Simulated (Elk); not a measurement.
# TaRu and the effect of the volume of the cell

```
Ta Ru
1.0
     1.65412   -2.34161    0.00000
     1.65412    2.34161    0.00000
     0.00000    0.00000    4.16242
Ta Ru
1 1
Direct
  0.50000 0.50000 0.50000
  0.00000 0.00000 0.00000
```

The cell comes from a database or a generator and needn't be the stable form of this composition.

Kept alike: task band structure; functional PBEsol; k mesh 10 × 10 × 7; occupations fermi-dirac, width 0.05 eV; no spin polarisation. Program: Elk, all-electron APW+lo. The mesh is that of the run's cell of 2 atoms. No spin-orbit coupling.

```csv
"volume of cell, f (times the cell shown)",free energy over the lowest row (meV/atom)
0.85,227.29
0.9,63.18
0.95,0.00
1,12.24
1.05,82.14
1.1,195.28
```

The cell shown is the unstrained one; x, y and z are its Cartesian axes; atoms keep their fractions. For a metal such a mesh leaves the last digits unconverged.

The free energy is lowest at 0.95, and 227.29 meV an atom higher at 0.85.

The energies trace a single smooth well whose minimum probably lies between 0.95 and 1, closer to the former, so the cell as supplied is slightly expanded for this functional. The well is anharmonic: its curvature falls steadily from the compressed to the expanded side, meaning the lattice stiffens under pressure and softens under tension.

This is the usual balance in a transition-metal alloy. Ta from group 5 and Ru from group 8 together give a d band filled to around the middle, where mostly bonding states are occupied and cohesion is strong. Compression widens that band and strengthens the d bonding, but the kinetic energy of the squeezed sp electrons and the Pauli repulsion from the ion cores rise faster. Expansion costs d–d overlap, which fades more gradually, hence the gentler slope on that side.

Since Ta and Ru occupy alternate layers along z, the response to pressure is probably anisotropic, and a volume scan alone doesn't show how the layer spacing and the in-plane lengths would each adjust.

Cost: 6 timed runs behind this (PBEsol band structure; inputs of 2 atoms) took 87 s to 1.7 min of wall time each (median 1.7 min), on 2 threads of Arm Neoverse V2. Launch command: `OMP_NUM_THREADS=2 elk`. The hosts were shared, so the times are rough.
